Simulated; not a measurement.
Starting structure of a cell relaxation (symmetry kept):

```cif
data_structure
_symmetry_space_group_name_H-M 'P 1'
_symmetry_Int_Tables_number 1
_cell_length_a 3.9800
_cell_length_b 3.9800
_cell_length_c 6.5300
_cell_angle_alpha 90.000
_cell_angle_beta 90.000
_cell_angle_gamma 120.000
_cell_volume 89.58
loop_
_atom_site_label
_atom_site_type_symbol
_atom_site_fract_x
_atom_site_fract_y
_atom_site_fract_z
_atom_site_occupancy
Zn1 Zn 0.33333 0.66667 0.00000 1
Zn2 Zn 0.66667 0.33333 0.50000 1
Se1 Se 0.33333 0.66667 0.38500 1
Se2 Se 0.66667 0.33333 0.88500 1
```

All numbers below come from an electronic-structure code, DFT PBE, scalar-relativistic, plane waves, PAW.

Settings: cutoff 420 eV, Γ-centred mesh 9×9×4 on the computed 4-atom cell, Gaussian smearing of 0.02 eV; no spin polarisation.

Problem. What does it relax to?

Solution. The volume increases by 1.19 Å³/atom to 23.58 Å³/atom, and the energy falls by 18.1 meV/atom. Final structure:
```cif
data_structure
_symmetry_space_group_name_H-M 'P6_3mc'
_symmetry_Int_Tables_number 186
_cell_length_a 4.0483
_cell_length_b 4.0483
_cell_length_c 6.6456
_cell_angle_alpha 90.000
_cell_angle_beta 90.000
_cell_angle_gamma 120.000
_cell_volume 94.32
loop_
_atom_site_label
_atom_site_type_symbol
_atom_site_symmetry_multiplicity
_atom_site_Wyckoff_symbol
_atom_site_fract_x
_atom_site_fract_y
_atom_site_fract_z
_atom_site_occupancy
Zn1 Zn 2 b 0.33333 0.66667 0.00533 1
Se1 Se 2 b 0.33333 0.66667 0.37967 1
```

Course of the relaxation (steps run on the plane waves of an earlier cell, and the basis is chosen afresh near the end, so energy and pressure can step there; trial steps that raised the energy were taken back; energies are free energies):

```csv
step,E − E_final (meV/atom),largest force component (eV/Å),P (GPa),V (Å³/atom)
1,18.1,0.358,3.43,22.39
2,3.1,0.191,0.82,23.27
3,0.5,0.043,0.00,23.58
4,0.4,0.001,-0.01,23.58
5,0.0,0.001,-0.01,23.58
```

Cost: 1 run of about 0.9 core-minutes, on Intel Xeon Platinum 8259CL (Skylake/Cascade Lake) (shared hosts).